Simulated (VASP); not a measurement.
Runs of VASP 6.6.1 on TiPd. Symmetry: Pm-3m, No. 221, cubic system. The conventional cell has a = 3.176 Å, b = 3.176 Å, c = 3.176 Å, α = 90.00°, β = 90.00°, γ = 90.00°. Ti (site symmetry m-3m) is surrounded by 8 Pd at 2.75 Å. Pd (site symmetry m-3m) is surrounded by 8 Ti at 2.75 Å. The cell comes from a database or a generator and needn't be the stable form of this composition.

| task | cell | gap on the mesh (eV) | pressure (GPa) |
| --- | --- | --- | --- |
| electric field gradients | volume scaled by 0.98, PAW files | none | -7.9 |
| electric field gradients | volume scaled by 0.96, PAW files | none | (a) |
| single point | volume scaled by 1.02 | none | -13.3 |
| single point | as given | none | -10.8 |

Alike in all rows: level LDA; potentials or basis VASP PAW LDA potentials, release 64 (Ti_sv, Pd); no spin polarisation; k mesh 13 × 13 × 13; cutoff (eV) 520; smearing fermi-dirac 0.05 eV.

Problem. Fill in the values left out.

Solution. (a) -4.8.

A k mesh can miss the band edges, and the runs leave out spin-orbit coupling on Pd.

A gap of «none» marks a metal or a gap under the smearing width.

Timing: 4 timed runs behind this (inputs of 2 atoms) took 24 to 28 s of wall time each, on one MPI rank of AMD EPYC 9R14 (Zen 4). Launch command: `mpirun -np 1 vasp_std > vasp.out`. The hosts were shared with other jobs, which can slow a run.
